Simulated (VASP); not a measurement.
PW:

```
CELL_PARAMETERS angstrom
5.71700 0.00000 0.00000
0.00000 3.23800 0.00000
0.00000 0.00000 6.21900
ATOMIC_POSITIONS crystal
P 0.80000 0.75000 0.62000
P 0.20000 0.25000 0.38000
P 0.70000 0.25000 0.12000
P 0.30000 0.75000 0.88000
W 0.00000 0.75000 0.17500
W 0.00000 0.25000 0.82500
W 0.50000 0.25000 0.67500
W 0.50000 0.75000 0.32500
```

```yaml
Program: VASP 6.6.1
Task: relaxation of cell and atoms
Functional: PBEsol
Potentials_or_basis: VASP PAW PBE potentials, release 64 (P, W_sv)
Cutoff: 600 eV
k_mesh: 8 × 12 × 6
Occupations: methfessel-paxton, width 0.1 eV
Spin: no spin polarisation
```

At the start: pressure 16.2 GPa; volume 14.39 Å³/atom.

Where does the relaxation end?

Over 19 steps the energy falls by 319.7 meV/atom and the volume is 14.30 Å³/atom (-0.6 %); space group Pnma (No. 62, to 0.05 Å).

Step by step:
```csv
step,energy change (eV),largest force (eV/Å),pressure (GPa),volume (Å³)
1,0.0000,2.9236,16.21,115.12
2,0.6882,0.9841,-28.38,141.08
3,-0.8388,1.8025,-8.11,125.24
4,-1.6977,1.0279,-4.33,121.39
5,-1.8360,1.4887,-0.50,119.25
6,-2.3138,0.8695,1.12,115.64
7,-2.3158,0.8896,0.87,115.85
8,-2.4540,0.3742,-4.00,116.95
9,-2.4559,0.3786,-3.51,116.84
10,-2.4637,0.4125,5.77,112.36
11,-2.5002,0.3614,1.17,114.45
12,-2.5387,0.1782,0.38,114.58
13,-2.5450,0.2621,-0.05,114.66
14,-2.5568,0.0290,-0.50,114.63
15,-2.5568,0.0303,-0.49,114.63
16,-2.5558,0.0211,1.10,113.93
17,-2.5573,0.0196,0.07,114.38
18,-2.5574,0.0111,-0.01,114.40
19,-2.5574,0.0094,0.00,114.40
```

Final structure:
```xyz
8
Lattice="5.6891 0.0000 0.0000 0.0000 3.2303 0.0000 0.0000 0.0000 6.2250" Properties=species:S:1:pos:R:3 pbc="T T T"
P     4.6555    2.4227    3.5179
P     1.0336    0.8076    2.7072
P     3.8782    0.8076    0.4053
P     1.8109    2.4227    5.8197
W     5.6132    2.4227    1.1708
W     0.0759    0.8076    5.0543
W     2.9204    0.8076    4.2833
W     2.7687    2.4227    1.9418
```

Caveat: the PAW data sets were made with another functional, which shifts forces and pressure a little.

The PBEsol cell relaxation behind this (8 atoms in its input) took 20 min of wall time on 4 MPI ranks of Intel Xeon 6975P-C (Granite Rapids). Command: `mpirun -np 4 vasp_std > vasp.out`. The host was shared, so the time is rough.
